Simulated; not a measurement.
W$_{2}$N$_{3}$: energy along a strain

W$_{2}$N$_{3}$, Cm, a = 4.978 Å, b = 8.566 Å, c = 5.315 Å, β = 108.3°. The structure is a Materials Project entry; whether it is the stable form wasn't checked. The program: PBEsol, PAW, 420 eV, Γ-centred 10×10×8 mesh on 10 atoms, Gaussian smearing 0.15 eV; no spin polarisation. Cell vectors (Å): 2.489 -4.283 0.001; 2.489 4.283 0.001; -1.674 0.000 5.045. The cell is strained by x per cent times the pattern (0 0 0 1 0 0) in the order xx yy zz yz xz xy (engineering shears), with fractional coordinates held. y is the free energy over the start, V0 = 10.757 Å³/atom. Symmetry makes y even in x.

| x (%) | y (meV/atom) |
| --- | --- |
| -6.00 | ? |
| -3.00 | 7.74 |
| 0.00 | 0.00 |
| 1.50 | 1.93 |
| 3.75 | 12.09 |
| 4.50 | 17.42 |
| 5.25 | 23.71 |

Problem. Fit y = c2 x² + c4 x⁴ to the other rows, get the stiffness along the pattern, and predict the missing energy.

Solution. Least squares on the rows shown. y = 0.85958 x² + 2.4944×10⁻⁵ x⁴. The clamped-ion stiffness p·C·p = 2 × 8.596 eV × 160.2 / 10.757 Å³ = 256 GPa, which is C44 in these axes. At x = -6.00 the fit asked for gives 30.98 meV/atom. The run gave 30.98 meV/atom, the same to the digits shown.

Spin–orbit coupling is left out, which can shift energies with elements as heavy as these.

Cost: 7 runs of about 24 core-minutes in all, on Intel Xeon Platinum 8259CL (Skylake/Cascade Lake) (shared hosts).

The energy along this shear is almost purely harmonic. The quadratic term carries nearly all of it, and the small positive quartic term means only a slight stiffening at the largest strains. Because the mirror plane rules out odd terms, the first possible anharmonic correction is quartic, which helps explain why two coefficients predict the missing energy of 30.98 meV/atom even though it lies somewhat outside the fitted amplitudes.

A clamped-ion stiffness of 256 GPa points to strong resistance to bond bending, probably from directional covalent overlap between W 5d and N 2p states, though an energy curve alone cannot separate this from other contributions. The shear breaks the mirror symmetry and so allows internal displacements that were frozen here. If the starting atomic positions are relaxed, letting the atoms respond can only lower C44, making the value an upper bound within this description. Positive curvature along this one path does not establish mechanical stability, which in a monoclinic crystal also depends on the coupling between the yz and xy shears.
